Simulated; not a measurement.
# HgPt: what relativity and spin–orbit coupling change

```
CELL_PARAMETERS angstrom
3.02366 0.00000 0.00000
0.00000 3.02366 0.00000
0.00000 0.00000 3.98766
ATOMIC_POSITIONS crystal
Hg 0.00000 0.00000 0.00000
Pt 0.50000 0.50000 0.50000
```

Atoms are numbered in the order listed.

The conventional cell has a = 3.024 Å, b = 3.024 Å, c = 3.988 Å, α = 90.00°, β = 90.00°, γ = 90.00°. Around Hg (atom 1) lie 8 Pt at 2.92 Å and 4 Hg at 3.02 Å. Pt (atom 2) is surrounded by 8 Hg at 2.92 Å and 4 Pt at 3.02 Å.

Structure from Materials Project entry mp-623 (possibly hypothetical), not relaxed further.

One fixed cell is solved with PBE by frozen-core PAW under different relativistic treatments. Pressure is positive in compression.

The runs use a Γ-centred 12×12×9 k mesh, Fermi–Dirac smearing of 0.05 eV, cutoff 420 eV, no spin polarisation.

```json
{"setting": "scalar-relativistic", "P (GPa)": "?", "lowest level at Γ above −25 eV, from the valence-band top or, without a gap, the Fermi level (eV)": "-9.83"}
{"setting": "with spin–orbit coupling", "P (GPa)": "?", "lowest level at Γ above −25 eV, from the valence-band top or, without a gap, the Fermi level (eV)": "-9.87"}
```

Q: Give the missing entry: row "scalar-relativistic", column "P (GPa)".

A: -1.32.

Q: Give the missing entry: row "with spin–orbit coupling", column "P (GPa)".

A: -2.22.

Cost: of two timed runs behind this (inputs of 2 atoms), the shorter took 12 s of wall time and the longer 98 s, on one thread of Arm Neoverse N1 or Intel Xeon 6975P-C (Granite Rapids). Launch command: `dft run input.yaml --threads 1 --pin off --max-ram 2048MiB --backend cpu --events-out ev --progress --plain --runs-dir out`. The hosts were shared, so the times are rough. The program was a development build.
